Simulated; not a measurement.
**Relaxing Li₇BeNb₈O₂₄**

All numbers below come from an electronic-structure code, DFT PBE, scalar-relativistic, plane waves, PAW. Settings: 420 eV cutoff, 2×2×2 k-mesh, shifted by half a step, Gaussian smearing of 0.01 eV, collinear spin.

What was changed: Be on a Li site (Wyckoff letter a), charge +0, atoms relaxed at the host's cell.

In a supercell of 40 atoms the defect feels its periodic images, and the cell reads as a metal on the mesh, so a level in the gap can't be told from a carrier in the bands.

Command:

```bash
dft run input.yaml --threads 4 --pin off --max-ram 10240MiB --backend cpu --events-out ev --progress --plain --runs-dir out
```

Input:

```yaml
crystal:
  lattice:
    - [-5.2230013802, -3.0155012528, 4.5982845463]
    - [5.2230013802, -3.0155012528, 4.5982845463]
    - [0.0, 6.0310025056, 4.5982845463]
  atoms:
    - { symbol: Be, position: [0.25, 0.25, 0.25], spin: 0.25 }
    - { symbol: Li, position: [0.75, 0.75, 0.25] }
    - { symbol: Li, position: [0.75, 0.25, 0.75] }
    - { symbol: Li, position: [0.25, 0.75, 0.75] }
    - { symbol: Li, position: [0.75, 0.75, 0.75] }
    - { symbol: Li, position: [0.25, 0.25, 0.75] }
    - { symbol: Li, position: [0.25, 0.75, 0.25] }
    - { symbol: Li, position: [0.75, 0.25, 0.25] }
    - { symbol: Nb, position: [0.5, 0.5, 0.5] }
    - { symbol: Nb, position: [0.0, 0.0, 0.5] }
    - { symbol: Nb, position: [0.0, 0.5, 0.0] }
    - { symbol: Nb, position: [0.5, 0.0, 0.0] }
    - { symbol: Nb, position: [0.0, 0.5, 0.5] }
    - { symbol: Nb, position: [0.5, 0.0, 0.5] }
    - { symbol: Nb, position: [0.5, 0.5, 0.0] }
    - { symbol: Nb, position: [0.0, 0.0, 0.0] }
    - { symbol: O, position: [0.5598147887, 0.4401852113, 0.25] }
    - { symbol: O, position: [0.0598147887, 0.9401852113, 0.25] }
    - { symbol: O, position: [0.0598147887, 0.4401852113, 0.75] }
    - { symbol: O, position: [0.5598147887, 0.9401852113, 0.75] }
    - { symbol: O, position: [0.4401852113, 0.25, 0.5598147887] }
    - { symbol: O, position: [0.9401852113, 0.75, 0.5598147887] }
    - { symbol: O, position: [0.9401852113, 0.25, 0.0598147887] }
    - { symbol: O, position: [0.4401852113, 0.75, 0.0598147887] }
    - { symbol: O, position: [0.4401852113, 0.5598147887, 0.75] }
    - { symbol: O, position: [0.9401852113, 0.0598147887, 0.75] }
    - { symbol: O, position: [0.9401852113, 0.5598147887, 0.25] }
    - { symbol: O, position: [0.4401852113, 0.0598147887, 0.25], spin: 0.25 }
    - { symbol: O, position: [0.75, 0.4401852113, 0.5598147887] }
    - { symbol: O, position: [0.25, 0.9401852113, 0.5598147887] }
    - { symbol: O, position: [0.25, 0.4401852113, 0.0598147887], spin: 0.25 }
    - { symbol: O, position: [0.75, 0.9401852113, 0.0598147887] }
    - { symbol: O, position: [0.5598147887, 0.75, 0.4401852113] }
    - { symbol: O, position: [0.0598147887, 0.25, 0.4401852113], spin: 0.25 }
    - { symbol: O, position: [0.0598147887, 0.75, 0.9401852113] }
    - { symbol: O, position: [0.5598147887, 0.25, 0.9401852113] }
    - { symbol: O, position: [0.25, 0.5598147887, 0.4401852113] }
    - { symbol: O, position: [0.75, 0.0598147887, 0.4401852113] }
    - { symbol: O, position: [0.75, 0.5598147887, 0.9401852113] }
    - { symbol: O, position: [0.25, 0.0598147887, 0.9401852113] }
  host:
    lattice:
      - [2.6115006901, 1.5077506264, 4.5982845463]
      - [-2.6115006901, 1.5077506264, 4.5982845463]
      - [0.0, -3.0155012528, 4.5982845463]
    atoms:
      - { symbol: Li, position: [0.25, 0.25, 0.25] }
      - { symbol: Li, position: [0.75, 0.75, 0.75] }
      - { symbol: Nb, position: [0.5, 0.5, 0.5] }
      - { symbol: Nb, position: [0.0, 0.0, 0.0] }
      - { symbol: O, position: [0.1303704226, 0.3696295774, 0.75] }
      - { symbol: O, position: [0.3696295774, 0.75, 0.1303704226] }
      - { symbol: O, position: [0.8696295774, 0.6303704226, 0.25] }
      - { symbol: O, position: [0.25, 0.8696295774, 0.6303704226] }
      - { symbol: O, position: [0.6303704226, 0.25, 0.8696295774] }
      - { symbol: O, position: [0.75, 0.1303704226, 0.3696295774] }
basis:
  ecutwfc: 420
  xc_grid: 2
kpoints:
  mp_grid: { grid: [2, 2, 2], shift: [0.5, 0.5, 0.5] }
hamiltonian:
  xc: pbe
scf:
  occupations: { method: gaussian, width: 0.01 }
output:
  forces: true
  stress: false
  eigenvalues: true
  populations: true
  charged_corrections: { defect_position: [0.25, 0.25, 0.25] }
  write_density: true
  write_potential: true
  elf: true
  volumetric_format: npy
magnetization:
  spin_polarized: true
relax:
  adjacent_minimum: "off"
  f_tol: 0.025
  max_steps: 45
```

F is the free energy.

At step 8 the energy rises: a step can overshoot before the optimiser corrects it.

Steps:

```tsv
step	F − F(1) (eV)	largest force component (eV/Å)
1	0.0000	2.998
2	-1.3279	1.796
3	-1.8941	0.550
4	-1.9742	0.109
5	-1.9949	0.066
6	-1.9997	0.085
7	-2.0026	0.073
8	-1.7899	0.796
9	-2.0092	0.086
10	-2.0275	0.100
11	-2.0295	0.127
12	-2.0298	0.134
13	-2.0146	0.312
14	-2.0357	0.098
15	-2.0356	0.069
16	-2.0368	0.034
17	-2.0372	0.003
```

Relaxed structure:

```xyz
40
Lattice="-5.2230 -3.0155 4.5983 5.2230 -3.0155 4.5983 0.0000 6.0310 4.5983" Properties=species:S:1:pos:R:3 pbc="T T T"
Be    0.0000    0.0000    3.4487
Li   -0.0525   -3.0155    8.0470
Li   -2.5852    1.5533    8.0470
Li    2.6378    1.4623    8.0470
Li    0.0000    0.0000   10.3461
Li   -0.0676    3.0155    5.7479
Li    2.6453   -1.4492    5.7479
Li   -2.5777   -1.5663    5.7479
Nb    0.0000    0.0000    6.8813
Nb    0.0193    3.0096    2.2970
Nb    2.5968   -1.5215    2.2970
Nb   -2.6161   -1.4881    2.2970
Nb    2.5968    1.5215    4.6005
Nb   -2.6161    1.4881    4.6005
Nb    0.0193   -3.0096    4.6005
Nb    0.0000    0.0000    0.0161
O    -0.6219   -1.5149    5.8562
O     4.6011   -1.5006    5.6395
O     1.8943    3.0155    5.7479
O     2.0592    0.0000   10.3461
O    -1.0010    1.2960    5.8562
O    -1.0296   -1.7833   10.3461
O    -3.6001   -3.2344    5.6395
O     1.6643   -3.1483    5.7479
O     0.6413    1.5470    8.1234
O    -4.5817    1.4685    7.9706
O    -2.0459   -3.0155    8.0470
O    -1.6318    0.0000    3.4487
O    -1.6604   -0.2181    8.1234
O     3.6345   -0.2641    8.0470
O     0.8159   -1.4132    3.4487
O     1.0191   -4.7021    7.9706
O     1.0191   -1.3289    8.1234
O     0.8159    1.4132    3.4487
O     3.5626    3.2336    7.9706
O    -1.5885    3.2796    8.0470
O     1.6229    0.2189    5.8562
O    -3.5587    0.1328    5.7479
O    -1.0296    1.7833   10.3461
O    -1.0010    4.7350    5.6395
```

The run converged. The run took 7.4 min on 4 threads of Arm Neoverse V1 (shared host), peak memory 1.7 GiB.